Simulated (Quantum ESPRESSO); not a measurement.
# GaP (P6_3mc) in Quantum ESPRESSO: reference runs

Reference runs on GaP: the cell as given and a disturbed copy.

All numbers are computed with Quantum ESPRESSO 7.5; they aren't measurements. Logs are shortened: lines on timing, memory, paths and dates and some standing lists are left out, and cuts for length are marked.

### Step 1. The crystal as given

The structure is hexagonal, space group P6_3mc (No. 186). The conventional cell has a = 3.842 Å, b = 3.842 Å, c = 6.333 Å, α = 90.00°, β = 90.00°, γ = 120.00°. Around Ga (site symmetry 3m) lie 4 P at 2.36 to 2.37 Å. P (site symmetry 3m) has 4 Ga at 2.36 to 2.37 Å as nearest neighbours.

Measurements of this composition are mostly on another form, of space group No. 216.

### Step 2. Single point, PBE

File pw.in:

```
&CONTROL
  calculation = 'scf'
  prefix = 'pwscf'
  outdir = './tmp'
  pseudo_dir = './pseudo'
  tprnfor = .true.
  tstress = .true.
  disk_io = 'low'
/
&SYSTEM
  ibrav = 0
  nat = 4
  ntyp = 2
  ecutwfc = 70
  ecutrho = 560
  nbnd = 26
  occupations = 'smearing'
  smearing = 'fd'
  degauss = 0.00367493
/
&ELECTRONS
  conv_thr = 8d-10
  electron_maxstep = 120
  mixing_beta = 0.5
/
ATOMIC_SPECIES
Ga    69.7230 Ga.pbe-dn-kjpaw_psl.1.0.0.UPF
P     30.9738 P.pbe-n-rrkjus_psl.1.0.0.UPF
CELL_PARAMETERS angstrom
   3.8417188846    0.0000000000    0.0000000000
  -1.9208594423    3.3270261483    0.0000000000
   0.0000000000    0.0000000000    6.3329327300
ATOMIC_POSITIONS crystal
Ga     0.3333333333    0.6666666667    0.0000544900
Ga     0.6666666667    0.3333333333    0.5000544900
P      0.3333333333    0.6666666667    0.3739455100
P      0.6666666667    0.3333333333    0.8739455100
K_POINTS automatic
8 8 4 0 0 0
```

File pp_density.in:

```
&INPUTPP
  prefix = 'pwscf'
  outdir = './tmp'
  filplot = 'density.dat'
  plot_num = 0
/
&PLOT
  nfile = 1
  filepp(1) = 'density.dat'
  iflag = 3
  output_format = 6
  fileout = 'density.cube'
/
```

File pp_potential.in:

```
&INPUTPP
  prefix = 'pwscf'
  outdir = './tmp'
  filplot = 'potential.dat'
  plot_num = 11
/
&PLOT
  nfile = 1
  filepp(1) = 'potential.dat'
  iflag = 3
  output_format = 6
  fileout = 'potential.cube'
/
```

Potentials or basis: SSSP 1.3 efficiency PBE.

Launch:

```sh
$ OMP_NUM_THREADS=1 pw.x -in pw.in > pw.out
$ OMP_NUM_THREADS=1 pp.x -in pp_density.in > pp_density.out
$ OMP_NUM_THREADS=1 pp.x -in pp_potential.in > pp_potential.out
```

pw.out:

```text
This program is part of the open-source Quantum ESPRESSO suite
     for quantum simulation of materials; please cite
         "P. Giannozzi et al., J. Phys.:Condens. Matter 21 395502 (2009);
         "P. Giannozzi et al., J. Phys.:Condens. Matter 29 465901 (2017);
         "P. Giannozzi et al., J. Chem. Phys. 152 154105 (2020);
     in publications or presentations arising from this work. More details at

     file Ga.pbe-dn-kjpaw_psl.1.0.0.UPF: wavefunction(s)  4S renormalized
     Message from routine setup:
     using ibrav=0 with symmetry is DISCOURAGED, use correct ibrav instead

     G-vector sticks info
     --------------------
     sticks:   dense  smooth     PW     G-vecs:    dense   smooth      PW
     Sum        2053    1027    295               122395    43221    6665

     Using Slab Decomposition

     bravais-lattice index     =            0
     lattice parameter (alat)  =       7.2598  a.u.
     unit-cell volume          =     546.2397 (a.u.)^3
     number of atoms/cell      =            4
     number of atomic types    =            2
     number of electrons       =        36.00
     number of Kohn-Sham states=           26
     kinetic-energy cutoff     =      70.0000  Ry
     charge density cutoff     =     560.0000  Ry
     scf convergence threshold =      8.0E-10
     mixing beta               =       0.5000
     number of iterations used =            8  plain     mixing
     Exchange-correlation= PBE
                           (   1   4   3   4   0   0   0)

     celldm(1)=   7.259797  celldm(2)=   0.000000  celldm(3)=   0.000000
     celldm(4)=   0.000000  celldm(5)=   0.000000  celldm(6)=   0.000000

     crystal axes: (cart. coord. in units of alat)
               a(1) = (   1.000000   0.000000   0.000000 )
               a(2) = (  -0.500000   0.866025   0.000000 )
               a(3) = (   0.000000   0.000000   1.648463 )

     reciprocal axes: (cart. coord. in units 2 pi/alat)
               b(1) = (  1.000000  0.577350 -0.000000 )
               b(2) = (  0.000000  1.154701  0.000000 )
               b(3) = (  0.000000 -0.000000  0.606626 )

     PseudoPot. # 1 for Ga read from file:
     Ga.pbe-dn-kjpaw_psl.1.0.0.UPF
     Pseudo is Projector augmented-wave + core cor, Zval = 13.0
     Generated using "atomic" code by A. Dal Corso  v.5.1
     Shape of augmentation charge: PSQ
     Using radial grid of 1205 points,  6 beta functions with:
                l(1) =   0
                l(2) =   0
                l(3) =   1
                l(4) =   1
                l(5) =   2
                l(6) =   2
     Q(r) pseudized with 0 coefficients

     PseudoPot. # 2 for P  read from file:
     P.pbe-n-rrkjus_psl.1.0.0.UPF
     Pseudo is Ultrasoft + core correction, Zval =  5.0
     Generated using "atomic" code by A. Dal Corso  v.5.1
     Using radial grid of 1147 points,  6 beta functions with:
                l(1) =   0
                l(2) =   0
                l(3) =   1
                l(4) =   1
                l(5) =   2
                l(6) =   2
     Q(r) pseudized with 0 coefficients

     atomic species   valence    mass     pseudopotential
     Ga               13.00    69.72300     Ga( 1.00)
     P                 5.00    30.97380     P ( 1.00)

     12 Sym. Ops. (no inversion) found ( 6 have fractional translation)

   Cartesian axes

     site n.     atom                  positions (alat units)
         1        Ga     tau(   1) = (  -0.0000000   0.5773503   0.0000898  )
         2        Ga     tau(   2) = (   0.5000000   0.2886751   0.8243215  )
         3        P      tau(   3) = (  -0.0000000   0.5773503   0.6164355  )
         4        P      tau(   4) = (   0.5000000   0.2886751   1.4406671  )

     number of k points=    30  Fermi-Dirac smearing, width (Ry)=  0.0037
                       cart. coord. in units 2pi/alat
        k(    1) = (   0.0000000   0.0000000   0.0000000), wk =   0.0078125
        k(    2) = (   0.0000000   0.0000000   0.1516564), wk =   0.0156250
        k(    3) = (   0.0000000   0.0000000  -0.3033128), wk =   0.0078125
        k(    4) = (   0.0000000   0.1443376   0.0000000), wk =   0.0468750
        k(    5) = (   0.0000000   0.1443376   0.1516564), wk =   0.0937500
        k(    6) = (   0.0000000   0.1443376  -0.3033128), wk =   0.0468750
[... 22 lines left out ...]
        k(   29) = (   0.2500000   0.5773503   0.1516564), wk =   0.0937500
        k(   30) = (   0.2500000   0.5773503  -0.3033128), wk =   0.0468750

     Dense  grid:   122395 G-vectors     FFT dimensions: (  60,  60,  96)

     Smooth grid:    43221 G-vectors     FFT dimensions: (  40,  40,  64)

     Initial potential from superposition of free atoms

     starting charge      35.9938, renormalised to      36.0000
     Starting wfcs are   26 randomized atomic wfcs

     Self-consistent Calculation

     iteration #  1     ecut=    70.00 Ry     beta= 0.50
     Davidson diagonalization with overlap
     ethr =  1.00E-02,  avg # of iterations =  5.2

     Threshold (ethr) on eigenvalues was too large:
     Diagonalizing with lowered threshold

     Davidson diagonalization with overlap
     ethr =  3.47E-04,  avg # of iterations =  7.1

     total energy              =    -584.02825988 Ry
     estimated scf accuracy    <       0.14651282 Ry

     iteration #  2     ecut=    70.00 Ry     beta= 0.50
     Davidson diagonalization with overlap
     ethr =  4.07E-04,  avg # of iterations =  2.1

     total energy              =    -584.05482270 Ry
     estimated scf accuracy    <       0.01306728 Ry

     iteration #  3     ecut=    70.00 Ry     beta= 0.50
     Davidson diagonalization with overlap
     ethr =  3.63E-05,  avg # of iterations =  8.3

     total energy              =    -584.06369167 Ry
     estimated scf accuracy    <       0.00674928 Ry

     iteration #  4     ecut=    70.00 Ry     beta= 0.50
     Davidson diagonalization with overlap
     ethr =  1.87E-05,  avg # of iterations =  3.0

     total energy              =    -584.06406681 Ry
     estimated scf accuracy    <       0.00092307 Ry

     iteration #  5     ecut=    70.00 Ry     beta= 0.50
     Davidson diagonalization with overlap
     c_bands:  1 eigenvalues not converged
     ethr =  2.56E-06,  avg # of iterations =  9.4

     total energy              =    -584.06450634 Ry
     estimated scf accuracy    <       0.00005896 Ry

     iteration #  6     ecut=    70.00 Ry     beta= 0.50
     Davidson diagonalization with overlap
     ethr =  1.64E-07,  avg # of iterations =  7.2

     total energy              =    -584.06455787 Ry
     estimated scf accuracy    <       0.00000301 Ry

     iteration #  7     ecut=    70.00 Ry     beta= 0.50
     Davidson diagonalization with overlap
     ethr =  8.37E-09,  avg # of iterations =  7.7

     total energy              =    -584.06456259 Ry
     estimated scf accuracy    <       0.00000047 Ry
[... 5 lines left out ...]
     total energy              =    -584.06456288 Ry
     estimated scf accuracy    <       0.00000008 Ry

     iteration #  9     ecut=    70.00 Ry     beta= 0.50
     Davidson diagonalization with overlap
     ethr =  2.08E-10,  avg # of iterations =  4.8

     total energy              =    -584.06456291 Ry
     estimated scf accuracy    <          3.8E-09 Ry

     iteration # 10     ecut=    70.00 Ry     beta= 0.50
     Davidson diagonalization with overlap
     ethr =  1.05E-11,  avg # of iterations =  8.0

     End of self-consistent calculation

          k = 0.0000 0.0000 0.0000 (  5383 PWs)   bands (ev):

    -7.5372  -7.4542  -7.4495  -7.4495  -7.4351  -7.4351  -7.3652  -7.3652
    -7.3449  -7.3449  -5.4186  -3.3644   0.4344   5.9443   5.9443   7.0051
     7.1883   7.1883   8.5562   9.0310  10.8366  10.8366  11.2137  12.7006
    12.7006  15.0893

          k = 0.0000 0.0000 0.1517 (  5420 PWs)   bands (ev):

    -7.5259  -7.4674  -7.4479  -7.4479  -7.4377  -7.4377  -7.3618  -7.3618
    -7.3474  -7.3474  -5.2182  -3.8523   1.2922   5.3856   6.0912   6.0912
     6.9574   6.9574   8.7577   9.8947  11.0484  11.0484  11.4306  12.3100
    12.3100  15.5064

          k = 0.0000 0.0000-0.3033 (  5432 PWs)   bands (ev):

    -7.4975  -7.4975  -7.4433  -7.4433  -7.4433  -7.4433  -7.3541  -7.3541
    -7.3541  -7.3541  -4.6486  -4.6486   3.1650   3.1650   6.4849   6.4849
     6.4849   6.4849   9.3304   9.3304  11.6030  11.6030  11.6030  11.6030
    13.4328  13.4328
[... 52 lines left out ...]
    -7.5590  -7.5325  -7.4287  -7.4241  -7.4074  -7.4049  -7.3745  -7.3623
    -7.3514  -7.3389  -3.7990  -2.7504   0.6124   1.8787   3.4498   4.7691
     5.5555   5.8221   8.7602   9.4580  10.7778  12.1969  12.4898  13.7593
    15.7046  15.8698

          k = 0.0000 0.4330-0.3033 (  5398 PWs)   bands (ev):

    -7.5451  -7.5451  -7.4205  -7.4205  -7.4138  -7.4138  -7.3658  -7.3658
    -7.3459  -7.3459  -3.3418  -3.3418   1.1244   1.1244   4.8502   4.8502
     5.2359   5.2359   9.0794   9.0794  10.6683  10.6683  13.9957  13.9957
    15.4044  15.4044

          k = 0.0000-0.5774 0.0000 (  5398 PWs)   bands (ev):

    -7.5695  -7.5399  -7.4281  -7.4270  -7.3967  -7.3930  -7.3823  -7.3655
    -7.3488  -7.3334  -3.4234  -2.4505   0.3623   1.5103   2.9827   4.4357
     4.7150   5.9787   8.7141  10.0614  10.9911  11.8172  13.0389  13.5857
    15.2627  16.7802

          k = 0.0000-0.5774 0.1517 (  5404 PWs)   bands (ev):

    -7.5642  -7.5435  -7.4264  -7.4217  -7.4039  -7.4002  -7.3762  -7.3622
    -7.3475  -7.3367  -3.2914  -2.5904   0.2664   1.0803   3.6969   4.6080
     5.2102   5.6722   8.8895   8.9819  10.9548  11.5862  12.4807  13.6609
    16.1991  16.9804

          k = 0.0000-0.5774-0.3033 (  5404 PWs)   bands (ev):

    -7.5529  -7.5529  -7.4190  -7.4190  -7.4101  -7.4101  -7.3654  -7.3654
    -7.3431  -7.3431  -2.9495  -2.9495   0.4712   0.4712   5.0049   5.0049
     5.0795   5.0795   8.8798   8.8798  10.2246  10.2246  14.1196  14.1196
    15.6496  15.6496

          k = 0.1250 0.2165 0.0000 (  5419 PWs)   bands (ev):

    -7.5493  -7.4879  -7.4416  -7.4384  -7.4199  -7.4189  -7.3700  -7.3648
    -7.3526  -7.3420  -4.8862  -2.9463   0.6651   3.7019   4.4992   5.0342
     6.4082   6.4263  10.1282  10.1787  10.8489  11.7067  12.1853  12.7247
    13.5422  14.5278

          k = 0.1250 0.2165 0.1517 (  5394 PWs)   bands (ev):

    -7.5406  -7.4975  -7.4386  -7.4358  -7.4227  -7.4213  -7.3671  -7.3626
    -7.3539  -7.3452  -4.6964  -3.4014   1.3649   3.9291   3.9965   5.1134
     6.1107   6.1305   9.8809  10.2897  11.5261  11.7799  11.9046  12.4452
    14.2524  14.3240
[... 80 lines left out ...]
    -7.5542  -7.5461  -7.4286  -7.4132  -7.4064  -7.4034  -7.3673  -7.3595
    -7.3569  -7.3470  -2.8974  -2.5429   0.5478   0.9614   2.8686   4.1058
     4.4153   4.9950  10.1184  10.6984  11.0397  12.3216  13.2880  14.4221
    14.8561  15.5037

          k = 0.2500 0.5774-0.3033 (  5386 PWs)   bands (ev):

    -7.5488  -7.5488  -7.4149  -7.4149  -7.4117  -7.4117  -7.3620  -7.3620
    -7.3531  -7.3531  -2.6907  -2.6907   0.5140   0.5140   3.4084   3.4084
     5.4015   5.4015   9.6381   9.6381  12.0710  12.0710  12.8862  12.8862
    15.2142  15.2142

     the Fermi energy is     7.8832 ev

!    total energy              =    -584.06456292 Ry
     estimated scf accuracy    <          6.6E-11 Ry
     smearing contrib. (-TS)   =      -0.00000000 Ry
     internal energy E=F+TS    =    -584.06456292 Ry

     The total energy is F=E-TS. E is the sum of the following terms:
     one-electron contribution =    -230.03358037 Ry
     hartree contribution      =     146.66426020 Ry
     xc contribution           =     -85.22325056 Ry
     ewald contribution        =    -192.78226654 Ry
     one-center paw contrib.   =    -222.68972564 Ry

     convergence has been achieved in  10 iterations

     Forces acting on atoms (cartesian axes, Ry/au):

     atom    1 type  1   force =    -0.00000000    0.00000000    0.00013071
     atom    2 type  1   force =     0.00000000    0.00000000    0.00013071
     atom    3 type  2   force =     0.00000000    0.00000000   -0.00013071
     atom    4 type  2   force =     0.00000000    0.00000000   -0.00013071

     Total force =     0.000261     Total SCF correction =     0.000023

     Computing stress (Cartesian axis) and pressure

          total   stress  (Ry/bohr**3)                   (kbar)     P=       23.88
   0.00016323  -0.00000000   0.00000000           24.01       -0.00        0.00
  -0.00000000   0.00016323   0.00000000           -0.00       24.01        0.00
   0.00000000   0.00000000   0.00016060            0.00        0.00       23.62

=------------------------------------------------------------------------------=
   JOB DONE.
=------------------------------------------------------------------------------=
```

Wall time 2.4 min (1 thread of Arm Neoverse V1, shared host); peak memory 0.53 GiB.

Results:

- Free energy: -7946.6032 eV
- Pressure: 2.4 GPa
- Largest force: 0.003 eV/Å
- Band gap on the k mesh: 1.37 eV, direct

Forces on the atoms (eV/Å):
```
Ga   0.000  0.000  0.003
Ga   0.000  0.000  0.003
P    0.000  0.000 -0.003
P    0.000  0.000 -0.003
```

A k mesh can miss the band edges. A hybrid or GW would open this gap; PBE tends to underestimate it.

### Step 3. Single point, PBE (atoms moved at random, drawn with an rms of 0.05 Å)

Changes to pw.in since step 2:

```diff
@@ -7,3 +7,3 @@
   tstress = .true.
-  disk_io = 'low'
+  disk_io = 'nowf'
 /
@@ -33,6 +33,6 @@
 ATOMIC_POSITIONS crystal
-Ga     0.3333333333    0.6666666667    0.0000544900
-Ga     0.6666666667    0.3333333333    0.5000544900
-P      0.3333333333    0.6666666667    0.3739455100
-P      0.6666666667    0.3333333333    0.8739455100
+Ga     0.3456810000    0.6847050000    0.0072180000
+Ga     0.6765810000    0.3358070000    0.4955080000
+P      0.3396890000    0.6664860000    0.3719340000
+P      0.6711930000    0.3312410000    0.8740070000
 K_POINTS automatic
```

Potentials or basis: SSSP 1.3 efficiency PBE.

Launch:

```sh
$ OMP_NUM_THREADS=1 pw.x -in pw.in > pw.out
```

pw.out:

```text
This program is part of the open-source Quantum ESPRESSO suite
     for quantum simulation of materials; please cite
         "P. Giannozzi et al., J. Phys.:Condens. Matter 21 395502 (2009);
         "P. Giannozzi et al., J. Phys.:Condens. Matter 29 465901 (2017);
         "P. Giannozzi et al., J. Chem. Phys. 152 154105 (2020);
     in publications or presentations arising from this work. More details at

     file Ga.pbe-dn-kjpaw_psl.1.0.0.UPF: wavefunction(s)  4S renormalized

     G-vector sticks info
     --------------------
     sticks:   dense  smooth     PW     G-vecs:    dense   smooth      PW
     Sum        2053    1027    295               122395    43221    6665

     Using Slab Decomposition

     bravais-lattice index     =            0
     lattice parameter (alat)  =       7.2598  a.u.
     unit-cell volume          =     546.2397 (a.u.)^3
     number of atoms/cell      =            4
     number of atomic types    =            2
     number of electrons       =        36.00
     number of Kohn-Sham states=           26
     kinetic-energy cutoff     =      70.0000  Ry
     charge density cutoff     =     560.0000  Ry
     scf convergence threshold =      8.0E-10
     mixing beta               =       0.5000
     number of iterations used =            8  plain     mixing
     Exchange-correlation= PBE
                           (   1   4   3   4   0   0   0)

     celldm(1)=   7.259797  celldm(2)=   0.000000  celldm(3)=   0.000000
     celldm(4)=   0.000000  celldm(5)=   0.000000  celldm(6)=   0.000000

     crystal axes: (cart. coord. in units of alat)
               a(1) = (   1.000000   0.000000   0.000000 )
[... 50 lines left out ...]

     Number of k-points >= 100: set verbosity='high' to print them.

     Dense  grid:   122395 G-vectors     FFT dimensions: (  60,  60,  96)

     Smooth grid:    43221 G-vectors     FFT dimensions: (  40,  40,  64)

     Initial potential from superposition of free atoms

     starting charge      35.9938, renormalised to      36.0000
     Starting wfcs are   26 randomized atomic wfcs

     Self-consistent Calculation

     iteration #  1     ecut=    70.00 Ry     beta= 0.50
     Davidson diagonalization with overlap
     ethr =  1.00E-02,  avg # of iterations =  5.2

     Threshold (ethr) on eigenvalues was too large:
     Diagonalizing with lowered threshold

     Davidson diagonalization with overlap
     ethr =  3.59E-04,  avg # of iterations =  6.8

     total energy              =    -584.02278673 Ry
     estimated scf accuracy    <       0.15118549 Ry
[... 79 lines left out ...]
     iteration # 12     ecut=    70.00 Ry     beta= 0.50
     Davidson diagonalization with overlap
     ethr =  1.09E-11,  avg # of iterations =  4.9

     End of self-consistent calculation

     Number of k-points >= 100: set verbosity='high' to print the bands.

     the Fermi energy is     7.9292 ev

!    total energy              =    -584.06115135 Ry
     estimated scf accuracy    <          6.3E-10 Ry
     smearing contrib. (-TS)   =      -0.00000000 Ry
     internal energy E=F+TS    =    -584.06115134 Ry

     The total energy is F=E-TS. E is the sum of the following terms:
     one-electron contribution =    -230.21299388 Ry
     hartree contribution      =     146.74922026 Ry
     xc contribution           =     -85.22456036 Ry
     ewald contribution        =    -192.68035800 Ry
     one-center paw contrib.   =    -222.69245936 Ry

     convergence has been achieved in  12 iterations

     Forces acting on atoms (cartesian axes, Ry/au):

     atom    1 type  1   force =     0.00243194   -0.02542480   -0.02688674
     atom    2 type  1   force =    -0.00335147   -0.00447506    0.01487590
     atom    3 type  2   force =     0.00306930    0.00444792    0.01409159
     atom    4 type  2   force =    -0.00214978    0.02545194   -0.00208075

     Total force =     0.050123     Total SCF correction =     0.000034

     Computing stress (Cartesian axis) and pressure

          total   stress  (Ry/bohr**3)                   (kbar)     P=       25.40
   0.00010619   0.00001296  -0.00000098           15.62        1.91       -0.14
   0.00001296   0.00020133  -0.00005937            1.91       29.62       -8.73
  -0.00000098  -0.00005937   0.00021057           -0.14       -8.73       30.98

=------------------------------------------------------------------------------=
   JOB DONE.
=------------------------------------------------------------------------------=
```

Wall time 9.6 min (1 thread of Arm Neoverse V1, shared host); peak memory 0.74 GiB.

Results:

- Free energy: -7946.5568 eV
- Pressure: 2.5 GPa
- Largest force: 0.953 eV/Å
- Band gap on the k mesh: 1.24 eV, direct

Forces on the atoms (eV/Å):
```
Ga   0.063 -0.654 -0.691
Ga  -0.086 -0.115  0.382
P    0.079  0.114  0.362
P   -0.055  0.654 -0.053
```

Levels at points of the mesh, in eV from the valence-band top:
```
             k point  band 15  band 16  band 17  band 18  band 19  band 20  band 21  band 22
  (0.00, 0.00, 0.00)    -1.33    -0.39    -0.15     0.00     1.24     1.72     3.44     3.57
 (0.00, 0.00, -0.50)    -1.01    -0.96    -0.81    -0.51     1.89     2.19     4.10     4.17
 (0.00, -0.50, 0.00)    -4.34    -2.87    -2.70    -1.25     1.44     2.83     3.68     4.44
(0.00, -0.50, -0.50)    -2.43    -2.39    -2.23    -2.00     1.42     1.67     2.76     3.15
 (0.50, -0.50, 0.00)    -4.38    -2.91    -2.60    -1.32     1.36     2.71     3.62     4.44
 (-0.50, 0.00, 0.00)    -4.37    -2.89    -2.63    -1.30     1.38     2.74     3.61     4.44
(0.50, -0.50, -0.50)    -2.46    -2.40    -2.25    -2.07     1.45     1.62     2.81     3.02
(-0.50, 0.00, -0.50)    -2.46    -2.38    -2.26    -2.05     1.46     1.63     2.82     3.03
```
